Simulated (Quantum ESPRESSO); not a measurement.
## InRh under changes of volume

One of the cells (16.323 Å³/atom); the others are scaled copies at fixed shape and fractional positions:

```
In Rh
1.0
     3.19600    0.00000    0.00000
     0.00000    3.19600    0.00000
     0.00000    0.00000    3.19600
In Rh
1 1
Direct
  0.50000 0.50000 0.50000
  0.00000 0.00000 0.00000
```

| Property | Result |
| --- | --- |
| Program | Quantum ESPRESSO 7.5 |
| Functional | r2SCAN |
| Potentials or basis | SG15 PBE 1.2 |
| Cutoff | 952 eV |
| Density cutoff | 3810 eV |
| k mesh | 6 × 6 × 6 |
| Occupations | fermi-dirac, width 0.05 eV |
| Spin | no spin polarisation |

| volume (Å³/atom) | energy over the lowest point (meV/atom) | pressure (GPa) |
| --- | --- | --- |
| 15.343 | ? | ? |
| 15.670 | 8.87 | 6.0 |
| 15.996 | 0.56 | 2.0 |
| 16.323 | 0.00 | -1.6 |
| 16.649 | 6.15 | -4.6 |
| 16.976 | 18.10 | -7.3 |
| 17.302 | 35.27 | -9.7 |

**Question.** What does the run at 15.343 Å³/atom give?

**Answer.** Energy over the lowest point 25.92 meV/atom; pressure 10.5 GPa.

Worked out: A Birch-Murnaghan fit of order 3 (a polynomial in V^(-2/3)) to the other rows has its minimum at 16.18 Å³/atom with B0 = V·E''(V) = 173 GPa and B' = 5.7. It gives 25.97 meV/atom at 15.343 Å³/atom, against the run's 25.92, and -dE/dV = 10.7 GPa, against 10.5.

Energies are extrapolated to zero smearing.

Caveats: the potentials were made for another functional, which shifts forces and pressure.

Cost: 7 timed runs behind this (r2SCAN single point; inputs of 2 atoms) took 57 to 67 s of wall time each (median 62 s), on 2 MPI ranks of Intel Xeon 6975P-C (Granite Rapids). Launch command: `OMP_NUM_THREADS=1 mpirun -n 2 pw.x -nk 2 -in pw.in > pw.out`. The hosts were shared, so the times are rough.
